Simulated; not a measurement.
**What DFT gives for RbH (Fm-3m)**

The conventional cell has a = 5.924 Å, b = 5.924 Å, c = 5.924 Å, α = 90.00°, β = 90.00°, γ = 90.00°. Rb (atom 1) has 6 H at 2.96 Å as nearest neighbours. H (atom 2) is surrounded by 6 Rb at 2.96 Å.

The program runs use the cell relaxed by PAW under their functional.

Question: What are its gap and electron mass? (PBEsol, all-electron LAPW, scalar-relativistic; a = 5.924 Å; k mesh 6×6×6, fixed occupations, basis error target 1 meV/atom)

Answer: Kohn-Sham band edges (the gap between refined extrema, the direct gap on the fine mesh): gap = 2.69 eV, least direct gap = 2.69 eV, electron conductivity mass = 0.457 mₑ, ε∞ without local fields (PAW) = 3.11.

Question: How stiff is it? (PBEsol, all-electron LAPW, scalar-relativistic; a = 5.924 Å; k mesh 8×8×8, strains of ±0.003, fixed occupations, basis error target 1 meV/atom)

Answer: Elastic moduli (Hill averages, relaxed ions; θ_D from sound speeds over directions): B = 12.5 GPa, G = 9.2 GPa, C11 = 28.3 GPa, C44 = 7.7 GPa, ν = 0.205, θ_D = 201 K.

Question: How does it vibrate? (PBEsol, all-electron LAPW, scalar-relativistic; a = 5.924 Å; k mesh 6×6×6, fixed occupations, basis error target 0.5 meV/atom; q mesh 2×2×2)

Answer: Harmonic phonons by finite displacements (no LO-TO term; negative means unstable): highest mode = 724 cm⁻¹, lowest at L = 52.4 cm⁻¹, lowest at X = 52.4 cm⁻¹, highest at Γ = 433 cm⁻¹.

Question: How does it screen a field? (PBEsol, PAW on the program's default frozen-core files (fitted under PBE), scalar-relativistic; a = 5.924 Å; k mesh 6×6×6, fixed occupations, cutoff 420 eV)

Answer: Dielectric response and Born charges by linear response (direction means): ε∞ = 2.96, largest |Z*| = 1.03 e, ε₀ = 8.4.

Question: How much do local fields and the kernel change ε∞?

Answer: From 3.11 (independent particles) to 2.96 (linear response), -5 %. The two sums use different k meshes, so a part of a few per cent can be the mesh's.

Caveats: no spin-orbit coupling on heavy atoms (band edges); semilocal gaps are low, and light masses and ε∞ follow the gap (band edges); frozen-core PAW files fitted under PBE, their cores solved anew for the functional of the run (field response); zone-boundary modes aren't tested (field response); semilocal gaps are low, so ε∞ comes out large.

Cost: 6 of the runs behind this needed 3.1 to 70 s of wall time each (median 14 s), on one thread of Arm Neoverse V1 or Intel Xeon 6975P-C (Granite Rapids). Among them: PBEsol elastic-constant run (2 atoms), 13 s; PBEsol band structure (2 runs, 2 atoms), 15 to 20 s each; PBEsol phonon run (2 runs), 14 to 70 s each. Launch command of the longest: `dft run input.yaml --threads 1 --pin off --max-ram 3072MiB --backend cpu --events-out ev --progress --plain --runs-dir out`. Each time covers all that its run computed. The hosts were shared, so the times are rough. The program was a development build.
